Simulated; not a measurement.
# SnPt3 (Pm-3m): further runs

One crystal, SnPt3, is run at these levels: PBEsol; tasks: phonons, elastic constants.

All numbers are computed with an electronic-structure code; they aren't measurements. Logs are shortened: lines on timing, memory, paths and dates and some standing lists are left out, and cuts for length are marked.

### 1 The crystal as given

The structure is cubic, space group Pm-3m (No. 221). The conventional cell has a = 4.000 Å, b = 4.000 Å, c = 4.000 Å, α = 90.00°, β = 90.00°, γ = 90.00°. Pt (site symmetry 4/mmm) is surrounded by 8 Pt at 2.83 Å and 4 Sn at 2.83 Å. Sn (site symmetry m-3m) is surrounded by 12 Pt at 2.83 Å.

### 2 Phonons, PBEsol

input.yaml

```yaml
crystal:
  lattice:
    - [4.0, 0.0, 0.0]
    - [0.0, 4.0, 0.0]
    - [0.0, 0.0, 4.0]
  atoms:
    - { symbol: Pt, position: [0.5, 0.5, 0.0] }
    - { symbol: Pt, position: [0.5, 0.0, 0.5] }
    - { symbol: Pt, position: [0.0, 0.5, 0.5] }
    - { symbol: Sn, position: [0.0, 0.0, 0.0] }
hamiltonian:
  xc: pbesol
  pseudopotentials: { kind: paw }
kpoints:
  mp_grid: { grid: [6, 6, 6] }
scf:
  occupations: { method: fermi_dirac, width: 0.05 }
phonons:
  method: dfpt
```

Potentials or basis: built-in PAW.

Run with:

```
$ dft run input.yaml --threads 2 --pin off --max-ram 5632MiB --backend cpu --events-out ev --progress --plain --runs-dir out
```

The program printed:

```text
Warning: RAYON_NUM_THREADS=2 ignored (pool sized by the plan → 2); use --threads N
zone centre: on kpoints.mp_grid the ground state, and the responses unless they are solved on pairs of k-points, stand on 64 of the mesh's 216 k-points, reduced under 8 symmetry operations, with k and −k counted as one. Each operation leaves every solved displacement unchanged or reverses it
Engine: dft, aarch64-unknown-linux-gnu
Pseudopotentials: kind: paw
Pseudopotential: Pt, paw, valence charge 18, recommended cutoff 420 eV (normal), Pt.paw
Pseudopotential: Sn, paw, valence charge 14, recommended cutoff 420 eV (normal), Sn.paw
Functional definition: PBEsol
  exchange = pbesol_x
  correlation = pbesol_c
Crystal: 4 atoms, lattice volume = 64.000 Å³
Basis set: ecut = 420 eV, 1237 PW (Γ), exchange–correlation on 54×54×54 points (8 copies of the dense FFT grid, shifted against one another)
Bands: 41, of which v1, the nominal top of the filled ones, is band 34 counted from 1 (33 counted from 0)
Symmetry: 48 space group operations
k-points: 64 of 216 (irreducible under 8 space group operations)
Non-local potential: Pt, projectors of the file, l = 0: 3, l = 1: 2, l = 2: 2, l = 3: 1
Non-local potential: Sn, projectors of the file, l = 0: 2, l = 1: 2, l = 2: 2, l = 3: 2
PAW form: soft (Blöchl's): semilocal exchange-correlation on the pseudo side does not see the compensation charge
PAW frozen core: Pt, regenerated for the run's functional, and the local potential with it (the file was generated under x = pbe(κ = 0.804, μ = 0.2195149727645171), c = pbe(β = 0.06672455060314922))
PAW frozen core: Sn, regenerated for the run's functional, and the local potential with it (the file was generated under x = pbe(κ = 0.804, μ = 0.2195149727645171), c = pbe(β = 0.06672455060314922))
PAW one-centre angular grid: Pt, 590 points (default); XC on 64 Gauss nodes
PAW one-centre angular grid: Sn, 590 points (default); XC on 64 Gauss nodes
Initial density: superposition of atomic densities (neutral atoms: chi_scale 0, normalization atom), corrected by the library's trained network
Initial wavefunctions: pseudopotential atomic-orbital guess
Functional: x = pbesol(κ = 0.804, μ = 0.12345679012345678), c = pbesol(β = 0.046)
SCF iter   1: F=—  HF=-43102.823159 eV  |F-HF|=—  |Δ(HF+E_count)|=         —  Δρ=4.79e-3  dr2=9.27e-3  ethr=1.77e-3  ⟨swp⟩=6.4  Hψ=10132  notcnv=0  defer=1
preconditioner: auto → Resta (q_TF=auto, 2.756 Å⁻¹)  ε∞=6.8  [insulator: Δε(μ)=0.137 eV  Ē_g=12.813 eV  σ=0.050 eV  W_gap=0.59  n_scr=26 (ndim 8)  ℏωp=30.8 eV  f_vac=0.000  D(μ)=0.96/eV (n_scr^D=6)  ε∞_Penn≈6.8]
SCF iter   2: F=—  HF=-43102.821240 eV  |F-HF|=—  |Δ(HF+E_count)|=   1.92e-3  Δρ=2.40e-3  dr2=2.18e-3  ethr=1.36e-5  ⟨swp⟩=2.2  Hψ=4696  notcnv=0  defer=30
SCF iter   3: F=—  HF=-43102.820785 eV  |F-HF|=—  |Δ(HF+E_count)|=   4.55e-4  Δρ=4.36e-4  dr2=1.09e-4  ethr=3.20e-6  ⟨swp⟩=2.1  Hψ=3866  notcnv=0  defer=30
SCF iter   4: F=—  HF=-43102.820758 eV  |F-HF|=—  |Δ(HF+E_count)|=   2.67e-5  Δρ=6.94e-5  dr2=2.79e-6  ethr=1.60e-7  ⟨swp⟩=2.2  Hψ=3481  notcnv=0  defer=30
SCF iter   5: F=—  HF=-43102.820766 eV  |F-HF|=—  |Δ(HF+E_count)|=   7.60e-6  Δρ=2.10e-5  dr2=1.99e-7  ethr=4.10e-9  ⟨swp⟩=2.0  Hψ=3849  notcnv=0  defer=30
SCF iter   6: F=—  HF=-43102.820766 eV  |F-HF|=—  |Δ(HF+E_count)|=   3.24e-8  Δρ=3.01e-6  dr2=3.27e-9  ethr=2.92e-10  ⟨swp⟩=2.0  Hψ=3611  notcnv=0  defer=30
SCF iter   7: F=—  HF=-43102.820766 eV  |F-HF|=—  |Δ(HF+E_count)|=  3.64e-10  Δρ=6.38e-7  dr2=1.82e-10  ethr=4.81e-12  ⟨swp⟩=2.1  Hψ=4047  notcnv=0  defer=30
SCF iter   8: F=-43102.820766 eV  HF=-43102.820766 eV  |F-HF|=7.28e-12  |Δ(HF+E_count)|=  3.64e-11  Δρ=1.04e-7  dr2=8.37e-12  ethr=1.00e-12  ⟨swp⟩=8.4  Hψ=12952  notcnv=0
SCF 1 converged in 8 iterations: F = -43102.820766 eV  dr2 = 8.37e-12
DFPT response loops at Γ: preconditioner auto → Kerker (q_TF=auto, 2.756 Å⁻¹) (partly filled bands, converged f_vac=0.000); β = 1.00, the filter's whole step (`scf.mixing.beta` (0.50) is not read by the response loops under this deck's `scf.mixing.preconditioner`; to damp them name `kerker` or `kerker_dos`, under which they read `scf.mixing.beta`, and type it under 1.00, their step now; both keys bind the ground state too); Broyden in place of MSR1
SCF converged after 8 iterations
Free energy (F): -43102.820766 eV
Harris-Foulkes:  -43102.820766 eV  (|F-HF|=7.28e-12)
Internal energy: -43102.812970 eV  (E = F + TS)
E sigma→0 (E₀):  -43102.816868 eV
Entropy (-TS):   -0.007796 eV (-1.949 meV/atom)
Fermi energy:    21.645432 eV
--- Per-component energies (eV) ---
  E_band       = -429.791088
  E_kinetic    = 2109.135125
  E_local      = -5170.417295  (includes V_loc(G=0)·N_el)
  E_nonlocal   = 581.019807
  E_hartree    = 2147.013998
  E_xc         = -1161.764070
  E_vxc        = -1006.622710  (∫ρ·V_xc dr)
  E_paw        = -32020.298789  (= ΣΔE_a)
  E_vpaw       = -1236.934685  (= ΣTr[D̂ρ^β])
  E_aug_tail   = 0.000561  (compensation charges beyond the density's cutoff)
  E_ewald      = -9588.648090
  E_core_change = 1.145783  (= ΣΔE_core)
  E_smearing   = -0.007796  (= −TS)
  E_closure    = -0.000000  (closes the sum)
  Σ components = -43102.820766   (vs F -43102.820766, Δ=0.00e0)
--- Band table (eV; the first three rows and the last of 64) ---
  k-point 0: bands = ["-76.9390", "-76.9140", "-76.9140", "-31.2742", "-31.2742", "-31.2742", "-31.1393", "-31.1393", "-31.1393", "-31.0021", "-31.0021", "-31.0021", "-0.3556", "-0.3556", "-0.3400", "-0.3400", "-0.3400", "9.4779", "14.3546", "15.7697", "15.7697", "15.8586", "15.8586", "15.8586", "18.9228", "18.9228", "18.9228", "20.2560", "20.2560", "20.2560", "20.3192", "20.3192", "21.1627", "21.7037", "21.7037", "21.7037", "24.5101", "27.8149", "27.8149", "29.2872", "29.2872"]
  k-point 1: bands = ["-76.9375", "-76.9154", "-76.9139", "-31.2646", "-31.2646", "-31.2586", "-31.1421", "-31.1421", "-31.1400", "-31.0196", "-31.0092", "-31.0092", "-0.3514", "-0.3445", "-0.3392", "-0.3360", "-0.3360", "9.7907", "14.5359", "15.5057", "15.9329", "15.9456", "15.9456", "16.0398", "18.3699", "18.3699", "18.7813", "19.1111", "20.1878", "20.2598", "20.2598", "20.2953", "20.8666", "21.7046", "22.2873", "22.2873", "24.7764", "27.7449", "27.7855", "29.3663", "29.3663"]
  k-point 2: bands = ["-76.9337", "-76.9192", "-76.9139", "-31.2413", "-31.2413", "-31.2171", "-31.1509", "-31.1509", "-31.1413", "-31.0648", "-31.0242", "-31.0242", "-0.3430", "-0.3378", "-0.3279", "-0.3279", "-0.3221", "10.6716", "14.0988", "15.3725", "16.1008", "16.1008", "16.1041", "16.7633", "17.9091", "17.9091", "18.1996", "18.4797", "19.4570", "19.5464", "19.5464", "19.8454", "20.4611", "21.7064", "23.8455", "23.9770", "23.9770", "27.5926", "28.2780", "28.2780", "29.3164"]
  k-point 63: bands = ["-76.9223", "-76.9223", "-76.9223", "-31.3200", "-31.2721", "-31.2721", "-31.2721", "-31.0487", "-31.0487", "-31.0487", "-30.9910", "-30.9910", "-0.3567", "-0.3567", "-0.3567", "-0.2930", "-0.2930", "11.8778", "15.1416", "15.1416", "15.1416", "17.5614", "17.5614", "17.5614", "17.9918", "17.9918", "17.9918", "18.9252", "18.9252", "18.9252", "19.4634", "19.4634", "20.7406", "21.2478", "21.2478", "21.2478", "22.4934", "25.1989", "25.1989", "25.1989", "33.8876"]
--- Phonons (Γ-DFPT): 3 representative perturbations + reference, on 64 of 216 k-points (Σ response iterations 9) ---
  k mesh reduced under 8 symmetry operations, with k and −k counted as one. Each operation leaves every solved displacement unchanged or reverses it
  ASR residual: 3.956e-4 → 0.000e0 eV/Å²; symmetrization residual: 3.925e-5 eV/Å²
  ASR residual per site (eV/Å²): 3.96e-4 3.96e-4 3.96e-4 4.55e-5
  Γ frequencies (cm⁻¹): 0.00 0.00 0.00 93.17 93.17 93.17 105.87 105.87 105.87 178.13 178.13 178.13
  non-analytic LO–TO correction: not included (Born effective charges unavailable; polar crystals: no LO–TO splitting at Γ)
```

Run time: 36 s. Hardware: 2 threads of Arm Neoverse V2, shared host; peak memory 0.79 GiB.

Results:

* Free energy: -43102.8208 eV
* Band gap on the k mesh: none (metal or under the smearing width)
* Highest phonon frequency at Γ: 178 cm⁻¹

Phonon frequencies in cm⁻¹ (negative: imaginary):
| q point | frequencies |
| --- | --- |
| (0.000, 0.000, 0.000) | 0 0 0 93 93 93 106 106 106 178 178 178 |

Caveat: the PAW data sets come from PBE, with cores solved anew for the run's functional, which leaves a small shift of forces and pressure. The run has no spin-orbit coupling, so splittings on Pt are missing.

### 3 Elastic constants, PBEsol

input.yaml: that of step 2 with these lines changed.

```diff
@@ -17,3 +17,7 @@
   occupations: { method: fermi_dirac, width: 0.05 }
-phonons:
-  method: dfpt
+output:
+  forces: true
+  stress: true
+elastic:
+  mode: clamped_ion
+  stencil: two_point
```

Potentials or basis: built-in PAW.

Run with:

```
$ dft run input.yaml --threads 2 --pin off --max-ram 5632MiB --backend cpu --events-out ev --progress --plain --runs-dir out
```

The program printed:

```text
Warning: RAYON_NUM_THREADS=2 ignored (pool sized by the plan → 2); use --threads N
[... 7 set-up lines as earlier in the session ...]
Crystal: 4 atoms, lattice volume = 64.000 Å³
Basis set: ecut = 420 eV, 1237 PW (Γ), exchange–correlation on 54×54×54 points (8 copies of the dense FFT grid, shifted against one another)
Bands: 41, of which v1, the nominal top of the filled ones, is band 34 counted from 1 (33 counted from 0)
[... 1 set-up line as earlier in the session ...]
Space group: Pm-3m (ITA 221), of the structure as read, at distance tolerance 4.0e-5 Å
k-points: 20 of 216
[... 7 set-up lines as earlier in the session ...]
[... 91 lines left out ...]
--- Stress (GPa, compression-positive) ---
        1.153872      -0.000000       0.000000
        0.000000       1.153872       0.000000
        0.000000       0.000000       1.153872
  P = ⅓ Tr σ = 1.1539 GPa (11.539 kbar)
--- Band table (eV; the first three rows and the last of 20) ---
  k-point 0: bands = ["-76.9390", "-76.9140", "-76.9140", "-31.2742", "-31.2742", "-31.2742", "-31.1393", "-31.1393", "-31.1393", "-31.0021", "-31.0021", "-31.0021", "-0.3556", "-0.3556", "-0.3400", "-0.3400", "-0.3400", "9.4779", "14.3546", "15.7697", "15.7697", "15.8586", "15.8586", "15.8586", "18.9228", "18.9228", "18.9228", "20.2560", "20.2560", "20.2560", "20.3192", "20.3192", "21.1627", "21.7037", "21.7037", "21.7037", "24.5101", "27.8149", "27.8149", "29.2872", "29.2872"]
  k-point 1: bands = ["-76.9375", "-76.9154", "-76.9139", "-31.2646", "-31.2646", "-31.2586", "-31.1421", "-31.1421", "-31.1400", "-31.0196", "-31.0092", "-31.0092", "-0.3514", "-0.3445", "-0.3392", "-0.3360", "-0.3360", "9.7907", "14.5359", "15.5057", "15.9329", "15.9455", "15.9455", "16.0398", "18.3699", "18.3699", "18.7813", "19.1111", "20.1878", "20.2598", "20.2598", "20.2953", "20.8666", "21.7046", "22.2873", "22.2873", "24.7764", "27.7449", "27.7855", "29.3663", "29.3663"]
  k-point 2: bands = ["-76.9337", "-76.9192", "-76.9139", "-31.2413", "-31.2413", "-31.2171", "-31.1509", "-31.1509", "-31.1413", "-31.0648", "-31.0242", "-31.0242", "-0.3430", "-0.3378", "-0.3279", "-0.3279", "-0.3221", "10.6716", "14.0988", "15.3725", "16.1008", "16.1008", "16.1041", "16.7633", "17.9091", "17.9091", "18.1996", "18.4797", "19.4570", "19.5464", "19.5464", "19.8454", "20.4611", "21.7064", "23.8455", "23.9770", "23.9770", "27.5926", "28.2780", "28.2780", "29.3164"]
  k-point 19: bands = ["-76.9223", "-76.9223", "-76.9223", "-31.3200", "-31.2721", "-31.2721", "-31.2721", "-31.0487", "-31.0487", "-31.0487", "-30.9910", "-30.9910", "-0.3567", "-0.3567", "-0.3567", "-0.2930", "-0.2930", "11.8778", "15.1416", "15.1416", "15.1416", "17.5614", "17.5614", "17.5614", "17.9918", "17.9918", "17.9918", "18.9252", "18.9252", "18.9252", "19.4634", "19.4634", "20.7406", "21.2478", "21.2478", "21.2478", "22.4934", "25.1989", "25.1989", "25.1989", "33.8876"]
--- Elastic constants: 2 strain directions × 2 members + reference (group order 48) ---
  dense FFT box of the reference and of every strained cell: 27×27×27
  strains applied: 11, 23; error gains: componentwise 1.00 (the most a stress slope's error grows in a printed constant), spectral 1.73 (1 for all six strains in a standard setting)
  C = ∂σ_k/∂η_j (tension-positive GPa; Voigt order 11 22 33 23 13 12):
       301.256    202.516    202.516     -0.000     -0.000     -0.000
       202.516    301.256    202.516     -0.000     -0.000     -0.000
       202.516    202.516    301.256     -0.000     -0.000     -0.000
         0.000      0.000     -0.000     82.897      0.000     -0.000
        -0.000     -0.000      0.000     -0.000     82.897      0.000
         0.000     -0.000      0.000      0.000     -0.000     82.897
  reference stress σ⁰ (GPa):     -1.154     -1.154     -1.154     -0.000     -0.000     -0.000
  C* (energy form; C + prestress term) asymmetry max|C*_kj − C*_jk| = 1.705e-13 GPa — a small one proves nothing (zero by symmetry where the batch's group is 432, −43m or m−3m); a large one is finite-difference/SCF noise where every solve meets its electron count
  moduli (Voigt/Reuss/Hill, GPa): K = 235.43/235.43/235.43   G = 69.49/65.19/67.34   E = 184.43   ν = 0.369
  mechanically stable: yes (min eigenvalue of sym C = 82.90 GPa)
  strain η (Voigt 11):  stress-route row diagonal C_11 = 301.26 GPa, energy-path curvature d²(F+E_count+ΔE)/dδ²/Ω₀ = 301.23 GPa
         δ    σ_11 (GPa)             F (eV)   n_scf  n_hpsi   n_pw
    -2.000e-3      -1.7585      -43102.8196246       8   25972   1264
     2.000e-3      -0.5535      -43102.8214665       6   20832   1273
  strain η (Voigt 23):  stress-route row diagonal C_44 = 82.90 GPa, energy-path curvature d²(F+E_count+ΔE)/dδ²/Ω₀ = 83.49 GPa
         δ    σ_23 (GPa)             F (eV)   n_scf  n_hpsi   n_pw
    -2.000e-3      -0.1658      -43102.8207181       7   31271   1268
     2.000e-3       0.1658      -43102.8207181       5   25911   1268
```

elastic_members.tsv:

```text
[... 18 lines left out ...]
3	2.0000000000e-3	-1.1534407214e0	-1.1551890439e0	-1.1551890439e0	1.6579324966e-1	-2.1713542341e-17	-6.2535001942e-16	-4.3102820718e4	-4.3102816819e4	5	25911	1268	nan	nan	0.0000000000e0	-9.4073685553e-2	-9.3909463710e-2	-9.3909463710e-2	3.7268865842e-5	8.4818524770e-21	1.3570963963e-19	8.3024485054e-6	0.0000000000e0
```

It took 14 s on 2 threads of Arm Neoverse V2, shared host; peak memory 0.43 GiB.

Results:

* Free energy: -43102.8208 eV
* Pressure: 1.2 GPa
* Band gap on the k mesh: none (metal or under the smearing width)
* Clamped-ion elastic constants C11, C12, C44: 301, 203, 83 GPa
* Voigt bulk modulus: 235 GPa

Elastic tensor in Voigt notation (GPa, ions clamped, in the Cartesian axes of the cell as first typed):
```
301 203 203   0   0   0
203 301 203   0   0   0
203 203 301   0   0   0
  0   0   0  83   0   0
  0   0   0   0  83   0
  0   0   0   0   0  83
```

Caveat: elastic constants of metals need much finer meshes, so these are rough; the PAW data sets come from PBE, with cores solved anew for the run's functional, which leaves a small shift of forces and pressure.
